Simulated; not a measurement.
# Sn (I4_1/amd): settings compared, part 2 of 2

## (3) Band structure, r2SCAN, spin-orbit coupling, no magnetisation

Contents of input.yaml:

```yaml
crystal:
  lattice:
    - [-2.9401404553, 2.9401404553, 1.5993019889]
    - [2.9401404553, -2.9401404553, 1.5993019889]
    - [2.9401404553, 2.9401404553, -1.5993019889]
  atoms:
    - { symbol: Sn, position: [0.0, 0.0, 0.0] }
    - { symbol: Sn, position: [0.75, 0.25, 0.5] }
hamiltonian:
  xc: r2scan
  pseudopotentials: { kind: paw_fr }
magnetization:
  noncollinear: true
  spin_orbit: true
kpoints:
  mp_grid: { grid: [7, 7, 7] }
  band_path:
    path:
      - [[0.0, 0.0, 0.0], [0.0, 0.0, 0.5], [-0.5, 0.5, 0.5], [0.0, 0.0, 0.0], [0.3239715651, 0.3239715651, -0.3239715651], [0.25, 0.25, 0.25], [0.0, 0.5, 0.0], [-0.3239715651, 0.6760284349, 0.3239715651], [-0.5, 0.5, 0.5]]
      - [[0.0, 0.0, 0.5], [0.25, 0.25, 0.25]]
    npoints: 14
scf:
  occupations: { method: fermi_dirac, width: 0.05 }
  n_extra_bands: 6
output:
  forces: true
  stress: true
  eigenvalues: true
  fatbands: true
```

Potentials or basis: built-in PAW.

On the command line:

```console
> dft run input.yaml --threads 2 --pin off --max-ram 5632MiB --backend cpu --events-out ev --progress --plain --runs-dir out
```

The log of the run:

```text
Warning: RAYON_NUM_THREADS=2 ignored (pool sized by the plan → 2); use --threads N
scf.n_extra_bands = 6 over 28 filled bands (N_el = 28.0): the run solves 34 bands
Engine: dft, x86_64-unknown-linux-gnu
Pseudopotentials: kind: paw_fr
Pseudopotential: Sn, paw_fr, valence charge 14, recommended cutoff 500 eV (meta_gga), Sn.paw#standard-fr
Functional definition: r2SCAN
  parameter k0 = 0.174
  parameter k1 = 0.065
  parameter a1 = 4.9479
  exchange = r2scan_x(k0 = k0, k1 = k1, a1 = a1)
  correlation = r2scan_c
non-collinear run that drives no moment, with spin-orbit: no starting moment large enough to seed its density (crystal.atoms[].spin), no starting occupations that ask for one, no magnetisation constraint and no magnetic field, so the semilocal B_xc is pinned to zero
Crystal: 2 atoms, lattice volume = 55.300 Å³
Basis set: ecut = 500 eV, 1389 PW (Γ), exchange–correlation on 144×144×144 points (64 copies of the dense FFT grid, shifted against one another)
Bands: 34, of which v1, the nominal top of the filled ones, is band 28 counted from 1 (27 counted from 0)
Symmetry: 16 space group operations + 16 with time reversal
[... 41 lines left out ...]
  E_vxc        = -208.924078  (∫ρ·V_xc dr)
  E_paw        = -8298.143113  (= ΣΔE_a)
  E_vpaw       = -727.776231  (= ΣTr[D̂ρ^β])
  E_aug_tail   = -0.000001  (compensation charges beyond the density's cutoff)
  E_vtau       = 13.298558  (kinetic-family band-sum trace: ∫τ·v_τ [+ j·A + Jᵃ·Aᵃ] dr)
  E_ewald      = -2667.740604
  E_core_change = 1.491718  (= ΣΔE_core)
  E_smearing   = -0.008726  (= −TS)
  E_closure    = -0.000000  (closes the sum)
  Σ components = -12056.653926   (vs F -12056.653926, Δ=0.00e0)
--- Forces (eV/Å), atoms counted from 1 ---
  atom   1  Sn    -0.00000000     0.00000000     0.00000000
  atom   2  Sn     0.00000000    -0.00000000     0.00000000
  max |Σ_I F_I| component: 3.47e-18 eV/Å
--- Stress (GPa, compression-positive) ---
       -0.727560       0.000000       0.000000
        0.000000      -0.727560       0.000000
        0.000000       0.000000       0.361741
  P = ⅓ Tr σ = -0.3645 GPa (-3.645 kbar)
--- Band table (eV; the first three rows and the last of 40) ---
  k-point 0: bands = ["-12.4220", "-12.4220", "-12.4052", "-12.4052", "-12.3746", "-12.3746", "-12.3225", "-12.3225", "-11.4070", "-11.4070", "-11.3923", "-11.3923", "-11.3591", "-11.3591", "-11.3318", "-11.3318", "-11.2302", "-11.2302", "-11.1547", "-11.1547", "-1.1264", "-1.1264", "6.6770", "6.6770", "8.0733", "8.0733", "8.4552", "8.4552", "13.7719", "13.7719", "16.3910", "16.3910", "17.0971", "17.0971"]
  k-point 1: bands = ["-12.4143", "-12.4143", "-12.4046", "-12.4046", "-12.3761", "-12.3761", "-12.3228", "-12.3228", "-11.4046", "-11.4046", "-11.3937", "-11.3937", "-11.3618", "-11.3618", "-11.3177", "-11.3177", "-11.2357", "-11.2357", "-11.1663", "-11.1663", "-0.9361", "-0.9361", "5.3461", "5.3461", "8.4612", "8.4612", "9.3119", "9.3119", "14.6039", "14.6039", "15.2724", "15.2724", "15.9822", "15.9822"]
  k-point 2: bands = ["-12.4026", "-12.4026", "-12.3967", "-12.3967", "-12.3773", "-12.3773", "-12.3265", "-12.3265", "-11.4077", "-11.4077", "-11.3830", "-11.3830", "-11.3622", "-11.3622", "-11.2897", "-11.2897", "-11.2538", "-11.2538", "-11.1941", "-11.1941", "-0.3658", "-0.3658", "3.5171", "3.5171", "9.1420", "9.1420", "10.4386", "10.4386", "13.4092", "13.4092", "14.3562", "14.3562", "16.8119", "16.8119"]
  k-point 39: bands = ["-12.4123", "-12.4123", "-12.4068", "-12.4068", "-12.3304", "-12.3304", "-12.3236", "-12.3236", "-11.4039", "-11.4039", "-11.3910", "-11.3910", "-11.3088", "-11.3088", "-11.2853", "-11.2853", "-11.2656", "-11.2656", "-11.2627", "-11.2627", "2.0740", "2.0740", "2.6586", "2.6586", "5.5439", "5.5439", "6.1414", "6.1414", "15.7140", "15.7140", "15.7556", "15.7556", "19.0649", "19.0649"]
```

It took 96 s on 2 threads of Intel Xeon at 2.50GHz (Skylake/Cascade Lake), shared host; peak memory 0.75 GiB.

What came out:

- Free energy: -12056.6539 eV
- Pressure: -0.4 GPa
- Band gap on the k mesh: none (metal or under the smearing width)

Stress tensor (GPa, compression positive):
```
-0.73  0.00  0.00
 0.00 -0.73  0.00
 0.00  0.00  0.36
```

Levels at the corners of the path, in eV from the Fermi level:
| point | band 25 | band 26 | band 27 | band 28 | band 29 | band 30 | band 31 | band 32 |
| --- | --- | --- | --- | --- | --- | --- | --- | --- |
| Γ | -2.25 | -2.25 | -1.86 | -1.86 | 3.45 | 3.45 | 6.07 | 6.07 |
| X | 0.58 | 0.58 | 0.58 | 0.58 | 1.84 | 1.84 | 1.84 | 1.84 |
| M | -4.87 | -4.87 | -4.87 | -4.87 | 5.36 | 5.36 | 5.36 | 5.36 |
| Γ | -2.25 | -2.25 | -1.86 | -1.86 | 3.45 | 3.45 | 6.07 | 6.07 |
| Z | -3.14 | -3.14 | -2.96 | -2.96 | -2.84 | -2.84 | 3.26 | 3.26 |
| P | -3.63 | -3.63 | -3.57 | -3.57 | 3.53 | 3.53 | 3.79 | 3.79 |
| N | -2.27 | -2.27 | -1.83 | -1.83 | -1.12 | -1.12 | 2.58 | 2.58 |
| Z1 | -3.14 | -3.14 | -2.96 | -2.96 | -2.84 | -2.84 | 3.26 | 3.26 |
| M | -4.87 | -4.87 | -4.87 | -4.87 | 5.36 | 5.36 | 5.36 | 5.36 |
| X | 0.58 | 0.58 | 0.58 | 0.58 | 1.84 | 1.84 | 1.84 | 1.84 |
| P | -3.63 | -3.63 | -3.57 | -3.57 | 3.53 | 3.53 | 3.79 | 3.79 |

Caveat: the PAW data sets come from PBE, with cores solved anew for the run's functional, which leaves a small shift of forces and pressure.

## (4) Band structure, HSE03

input.yaml: that of step 3 with these lines changed.

```diff
@@ -9,9 +9,6 @@
 hamiltonian:
-  xc: r2scan
-  pseudopotentials: { kind: paw_fr }
-magnetization:
-  noncollinear: true
-  spin_orbit: true
+  xc: { exchange: pbe, correlation: pbe, exx: { coeff: 0.25, omega: 0.3 } }
+  pseudopotentials: { kind: paw }
 kpoints:
-  mp_grid: { grid: [7, 7, 7] }
+  mp_grid: { grid: [5, 5, 5] }
   band_path:
@@ -20,3 +17,3 @@
       - [[0.0, 0.0, 0.5], [0.25, 0.25, 0.25]]
-    npoints: 14
+    npoints: 4
 scf:
@@ -28,2 +25,2 @@
   eigenvalues: true
-  fatbands: true
+  fatbands: false
```

On the command line:

```console
> dft run input.yaml --threads 2 --pin off --max-ram 5632MiB --backend cpu --events-out ev --progress --plain --runs-dir out
```

Wall time 19 min (2 threads of Intel Xeon at 2.50GHz (Skylake/Cascade Lake), shared host); peak memory 1 GiB.

The run converged. Its results:

| Quantity | Value |
| --- | --- |
| Free energy | -12056.5064 eV |
| Pressure | 0.2 GPa |
| Band gap on the k mesh | none (metal or under the smearing width) |

Stress tensor (GPa, compression positive):
```
 2.12  0.00  0.00
 0.00  2.12  0.00
 0.00  0.00 -3.78
```

Levels at the corners of the path, in eV from the Fermi level:
| point | band 10 | band 11 | band 12 | band 13 | band 14 | band 15 | band 16 | band 17 | band 18 | band 19 |
| --- | --- | --- | --- | --- | --- | --- | --- | --- | --- | --- |
| Γ | -23.22 | -12.08 | -3.81 | -2.10 | -2.10 | 3.24 | 6.76 | 6.76 | 7.42 | 7.57 |
| X | -23.34 | -9.62 | -9.62 | 0.67 | 0.67 | 1.81 | 1.81 | 6.60 | 6.60 | 10.07 |
| M | -23.41 | -8.15 | -8.15 | -5.15 | -5.15 | 5.54 | 5.54 | 10.06 | 10.06 | 13.22 |
| Γ | -23.22 | -12.08 | -3.81 | -2.10 | -2.10 | 3.24 | 6.76 | 6.76 | 7.42 | 7.57 |
| Z | -23.30 | -6.96 | -5.96 | -3.17 | -3.08 | -3.08 | 3.42 | 6.00 | 6.00 | 9.00 |
| P | -23.32 | -6.38 | -6.38 | -3.74 | -3.74 | 3.92 | 3.92 | 4.37 | 4.37 | 7.18 |
| N | -23.28 | -7.43 | -5.75 | -2.36 | -1.79 | -1.18 | 2.51 | 3.19 | 5.07 | 7.68 |
| Z1 | -23.30 | -6.96 | -5.96 | -3.17 | -3.08 | -3.08 | 3.42 | 6.00 | 6.00 | 9.00 |
| M | -23.41 | -8.15 | -8.15 | -5.15 | -5.15 | 5.54 | 5.54 | 10.06 | 10.06 | 13.22 |
| X | -23.34 | -9.62 | -9.62 | 0.67 | 0.67 | 1.81 | 1.81 | 6.60 | 6.60 | 10.07 |
| P | -23.32 | -6.38 | -6.38 | -3.74 | -3.74 | 3.92 | 3.92 | 4.37 | 4.37 | 7.18 |

Caveat: the k mesh is coarse (spacing up to 0.45 Å⁻¹), so the values aren't converged, least of all with exact exchange; spin-orbit coupling is left out, which moves the levels of the heavy elements; the PAW data sets come from PBE, with cores solved anew for the run's functional, which leaves a small shift of forces and pressure; the thresholds are loose for stress.

## (5) Summary

```tsv
task	level	spin	k mesh	cutoff (eV)	atoms under strain	points for each segment of the path	mesh quality	gap on the mesh (eV)	pressure (GPa)
elastic constants	LDA	off	7 × 7 × 7	420	clamped	-	not flagged	none	-3.0
band structure	r2SCAN	SOC, no magnetisation	7 × 7 × 7	500	-	14	not flagged	none	-0.4
band structure	HSE03	off	5 × 5 × 5	420	-	4	coarse	none	0.2
```

Alike in all rows: potentials or basis built-in PAW; cell as given; smearing fermi-dirac 0.05 eV.

Caveats: some runs use coarse meshes; the PAW data sets come from PBE, with cores solved anew for the run's functional, which leaves a small shift of forces and pressure; the cell is more than 3 GPa from zero pressure, which shifts response properties (some runs); elastic constants of metals need much finer meshes, so these are rough (some runs); spin-orbit coupling is left out, which moves the levels of the heavy elements (some runs); the thresholds are loose for stress (some runs).

Total energies depend on the potentials used, so only differences within one code and one set of settings carry meaning.
